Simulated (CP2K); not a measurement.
Wanted: the native input for a CP2K 2026.2 run.

```
Task                                : atomic charges
Functional                          : RPBE
Potentials or basis                 : POTENTIAL_UZH Se GTH-PBE-q6, Ge GTH-PBE-q4; DZVP-MOLOPT-PBE-GTH basis
Density cutoff                      : 9184 eV
k mesh                              : 2 × 5 × 5
Occupations                         : fermi-dirac, width 0.05 eV
Spin                                : no spin polarisation
SCF solver                          : diagonalisation with k points
Quickstep method                    : GPW
EPS_DEFAULT                         : 1.0E-9
EPS_SCF                             : 1.0E-6
MAX_SCF                             : 100
SCF_GUESS                           : ATOMIC
k points reduced by the point group : yes
Mesh centred on Gamma               : yes
CHOLESKY                            : OFF
EPS_EIGVAL                          : 1.0E-7
MIXING METHOD                       : BROYDEN_MIXING
MIXING ALPHA                        : 0.4
NBUFFER                             : 8
NGRIDS                              : 5
Basis sets                          : Se DZVP-MOLOPT-PBE-GTH-q6, Ge DZVP-MOLOPT-PBE-GTH-q4
Potentials                          : Se GTH-PBE-q6 of POTENTIAL_UZH, Ge GTH-PBE-q4 of POTENTIAL_UZH
ADDED_MOS                           : [22]
Hirshfeld SHAPE_FUNCTION            : GAUSSIAN
VORONOI_RADII                       : COVALENT
REL_CUTOFF (Ry)                     : 60 Ry
MIXING BETA (1/bohr)                : 1.5 1/bohr
CUTOFF of the grids                 : 675 Ry
```

The system is GeSe.

```
Se Ge
1.0
    10.79000    0.00000    0.00000
     0.00000    3.82000    0.00000
     0.00000    0.00000    4.38000
Se Ge
4 4
Direct
  0.14800 0.25000 0.50300
  0.64800 0.25000 0.99700
  0.35200 0.75000 0.00300
  0.85200 0.75000 0.49700
  0.87900 0.25000 0.10600
  0.37900 0.25000 0.39400
  0.62100 0.75000 0.60600
  0.12100 0.75000 0.89400
```

The input as run:

gese_charges.inp

```
&GLOBAL
  PROJECT gese_charges
  RUN_TYPE ENERGY_FORCE
  PRINT_LEVEL LOW
&END GLOBAL
&FORCE_EVAL
  METHOD QS
  STRESS_TENSOR ANALYTICAL
  &DFT
    BASIS_SET_FILE_NAME BASIS_MOLOPT_UZH
    POTENTIAL_FILE_NAME POTENTIAL_UZH
    &MGRID
      CUTOFF 675
      REL_CUTOFF 60
      NGRIDS 5
    &END MGRID
    &QS
      METHOD GPW
      EPS_DEFAULT 1.0E-9
    &END QS
    &KPOINTS
      SCHEME MONKHORST-PACK 2 5 5
      GAMMA_CENTERED T
      SYMMETRY T
      SYMMETRY_BACKEND SPGLIB
    &END KPOINTS
    &SCF
      SCF_GUESS ATOMIC
      EPS_SCF 1.0E-6
      MAX_SCF 100
      ADDED_MOS 22
      CHOLESKY OFF
      EPS_EIGVAL 1.0E-7
      &DIAGONALIZATION ON
        ALGORITHM STANDARD
      &END DIAGONALIZATION
      &MIXING ON
        METHOD BROYDEN_MIXING
        ALPHA 0.4
        BETA 1.5
        NBUFFER 8
      &END MIXING
      &SMEAR ON
        METHOD FERMI_DIRAC
        ELECTRONIC_TEMPERATURE [K] 580.226
      &END SMEAR
    &END SCF
    &XC
      &XC_FUNCTIONAL
        &GGA_X_RPBE
        &END GGA_X_RPBE
        &GGA_C_PBE
        &END GGA_C_PBE
      &END XC_FUNCTIONAL
    &END XC
    &PRINT
      &KPOINTS ON
      &END KPOINTS
      &MULLIKEN ON
      &END MULLIKEN
      &MO ON
        ENERGIES T
        OCCUPATION_NUMBERS T
        &EACH
          QS_SCF 0
        &END EACH
        ADD_LAST NUMERIC
      &END MO
      &LOWDIN ON
      &END LOWDIN
      &HIRSHFELD ON
        SHAPE_FUNCTION GAUSSIAN
      &END HIRSHFELD
      &VORONOI ON
        VORONOI_RADII COVALENT
      &END VORONOI
      &E_DENSITY_CUBE ON
        STRIDE 1
      &END E_DENSITY_CUBE
      &V_HARTREE_CUBE ON
        STRIDE 1
      &END V_HARTREE_CUBE
      &ELF_CUBE ON
        STRIDE 1
      &END ELF_CUBE
    &END PRINT
  &END DFT
  &SUBSYS
    &CELL
      A 10.7900000000 0.0000000000 0.0000000000
      B 0.0000000000 3.8200000000 0.0000000000
      C 0.0000000000 0.0000000000 4.3800000000
      PERIODIC XYZ
    &END CELL
    &COORD
      SCALED
      Se  0.1480000000 0.2500000000 0.5030000000
      Se  0.6480000000 0.2500000000 0.9970000000
      Se  0.3520000000 0.7500000000 0.0030000000
      Se  0.8520000000 0.7500000000 0.4970000000
      Ge  0.8790000000 0.2500000000 0.1060000000
      Ge  0.3790000000 0.2500000000 0.3940000000
      Ge  0.6210000000 0.7500000000 0.6060000000
      Ge  0.1210000000 0.7500000000 0.8940000000
    &END COORD
    &KIND Se
      BASIS_SET DZVP-MOLOPT-PBE-GTH-q6
      POTENTIAL GTH-PBE-q6
    &END KIND
    &KIND Ge
      BASIS_SET DZVP-MOLOPT-PBE-GTH-q4
      POTENTIAL GTH-PBE-q4
    &END KIND
    &PRINT
      &ATOMIC_COORDINATES ON
      &END ATOMIC_COORDINATES
      &CELL ON
      &END CELL
      &SYMMETRY ON
      &END SYMMETRY
    &END PRINT
  &END SUBSYS
  &PRINT
    &FORCES ON
    &END FORCES
    &STRESS_TENSOR ON
    &END STRESS_TENSOR
  &END PRINT
&END FORCE_EVAL
```

Potentials or basis: POTENTIAL_UZH Se GTH-PBE-q6, Ge GTH-PBE-q4; DZVP-MOLOPT-PBE-GTH basis.

The run is started by

```console
$ OMP_NUM_THREADS=1 cp2k.psmp -i gese_charges.inp -o gese_charges.out
```

Results of the run:

```yaml
Pressure: 5.1 GPa
Largest_force: 0.248 eV/Å
Band_gap_on_the_k_mesh: 0.77 eV, direct
Mulliken_charges: Se -0.22; Ge +0.22 e
Hirshfeld_charges: Se -0.25; Ge +0.25 e
Voronoi_charges: Se -0.12; Ge +0.12 e
```

Caveat: Hirshfeld charges from Gaussian shapes aren't those from atomic densities; Mulliken charges move with the basis; the potentials were made for another functional, which shifts forces and pressure; an odd mesh through Γ misses points on the zone boundary, where band edges often lie; the basis of atomic orbitals isn't converged, which shifts pressures, moduli and gaps.

Run time: 23 s on 1 thread of Arm Neoverse V2, on a shared host, peak memory 0.69 GiB.
